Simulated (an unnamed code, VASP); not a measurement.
Two plane-wave programs on AlFe

File POSCAR:

```
AlFe
1.0
   -2.9435390000      0.0000000000     -2.9435390000
    0.0000000000     -2.9435390000      0.0000000000
   -2.9435390000      0.0000000000      2.9435390000
Fe Al
2 2
Direct
    0.0000000000      0.5000000000      0.5000000000
    0.5000000000      0.5000000000      0.0000000000
    0.0000000000      0.0000000000      0.0000000000
    0.5000000000      0.0000000000      0.5000000000
```

Contents of INCAR.step1:

```
SYSTEM = AlFe
PREC = Accurate ; ENCUT = 520
ISMEAR = -1 ; SIGMA = 0.0155
LREAL = .False. ; LASPH = .True.
NELM = 80 ; NBANDS = 19
GGA = PE ; ALGO = Normal
EDIFF = 1E-4 ; LWAVE = .True.
LCHARG = .False.
```

The input INCAR.step2:

```
SYSTEM = AlFe
PREC = Accurate ; ENCUT = 520
EDIFF = 1E-6 ; ISMEAR = -1
SIGMA = 0.0155 ; LREAL = .False.
LASPH = .True. ; NELM = 80
ALGO = Normal ; ISIF = 2
LWAVE = .False. ; LCHARG = .False.
METAGGA = R2SCAN ; LMIXTAU = .True.
NBANDS = 19 ; ISTART = 1
```

File KPOINTS:

```
Automatic mesh
0
Gamma
  6 8 6
  0 0 0
```

Input for the unnamed code:

```yaml
crystal:
  lattice:
    - [2.943539, 0.0, 2.943539]
    - [0.0, 2.943539, 0.0]
    - [2.943539, 0.0, -2.943539]
  atoms:
    - { symbol: Fe, position: [0.0, 0.5, 0.5] }
    - { symbol: Fe, position: [0.5, 0.5, 0.0] }
    - { symbol: Al, position: [0.0, 0.0, 0.0] }
    - { symbol: Al, position: [0.5, 0.0, 0.5] }
kpoints:
  mp_grid: { grid: [6, 8, 6], shift: [0, 0, 0] }
magnetization:
  spin_polarized: false
scf:
  occupations: { method: fermi_dirac, width: 0.0155 }
  lower_state_search: "off"
  max_iter: 200
hamiltonian:
  pseudopotentials: { kind: paw }
  xc: r2scan
basis:
  ecutwfc: 500
  fft_grid_basis: typed
output:
  forces: true
  stress: true
  eigenvalues: true
  bader: true
  populations: true
  elf: true
  write_potential: true
  volumetric_format: npy
  dos:
    e_range: [-12, 8]
    de: 0.05
    projected: { site_lists: { Al: [Al], Fe: [Fe] } }
checkpoint:
  read: saved_state
```

Alike in both runs: task single point; functional r2SCAN; k mesh 6 × 8 × 6; occupations fermi-dirac, width 0.0155 eV; no spin polarisation.

```csv
,VASP,unnamed code
version,VASP 6.6.1,unnamed code
potentials or method,"VASP PAW PBE potentials, release 64 (Fe, Al)",PAW plane waves
plane-wave cutoff (eV),520,500
valence electrons in the cell,22,38
```

```csv
,VASP,unnamed code,unnamed code less VASP
pressure (GPa),-16.7,-16.5,+0.17
```

The two sets of potentials don't hold the same shells in valence.

Caveats: so large a pressure means that the cell lies far from this level's equilibrium, or that cutoff or potentials fall short (VASP); the potentials were made for another functional, which shifts forces and pressure (VASP); the run breaks the cell's symmetry a little (VASP). Spin polarisation is off, so any magnetic state and its effect on volume and gap are missing.
